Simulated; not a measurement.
Nb$_{2}$O$_{5}$: random displacements

Method: DFT r2SCAN, scalar-relativistic, plane waves, PAW. The runs took a 500 eV cutoff, a Γ-centred 8×8×6 mesh and Gaussian smearing (0.05 eV). No spin polarisation. Energies are free energies at this smearing, counted from the undisturbed cell; pressure is positive in compression.

Reference structure (relaxed at this level; it needn't be the usual structure):

```
CELL_PARAMETERS angstrom
3.04528 -2.57623 0.00384
3.04528 2.57623 0.00384
-2.75228 0.00000 5.06375
ATOMIC_POSITIONS crystal
Nb 0.76965 0.84879 0.70558
Nb 0.15121 0.23035 0.29442
O 0.71828 0.28172 0.50000
O 0.20980 0.63692 0.64700
O 0.11380 0.23781 0.96344
O 0.76219 0.88620 0.03656
O 0.36308 0.79020 0.35300
```

The atoms are displaced (Å, in the unstrained cell):

```tsv
atom	ux	uy	uz
Nb1	0.116	-0.065	0.060
Nb2	-0.072	0.133	0.076
O3	-0.011	-0.015	-0.009
O4	-0.099	0.078	-0.040
O5	0.005	-0.056	0.035
O6	0.148	0.099	-0.034
O7	-0.088	-0.175	-0.087
```

The cell is not strained.

Question: What are the energy change, the stress and the forces?

Answer: ΔE = 235.5 meV/atom; stress (xx, yy, zz, yz, xz, xy; compression positive) (12.07, 10.44, 13.23, 10.14, -0.06, -9.52) GPa; gap on the mesh 2.01 eV.
```
atom Fx (eV/Å) Fy Fz
 Nb1      -1.61   5.56  -2.80
 Nb2       1.34  -3.81  -2.20
  O3      -1.96  -0.28   0.16
  O4       3.22  -4.33   1.10
  O5       1.29   0.36   0.43
  O6      -3.48   0.19   1.92
  O7       1.20   2.32   1.39
```

Cost: 1 run of about 1.7 core-minutes, on Arm Neoverse V2 (shared hosts).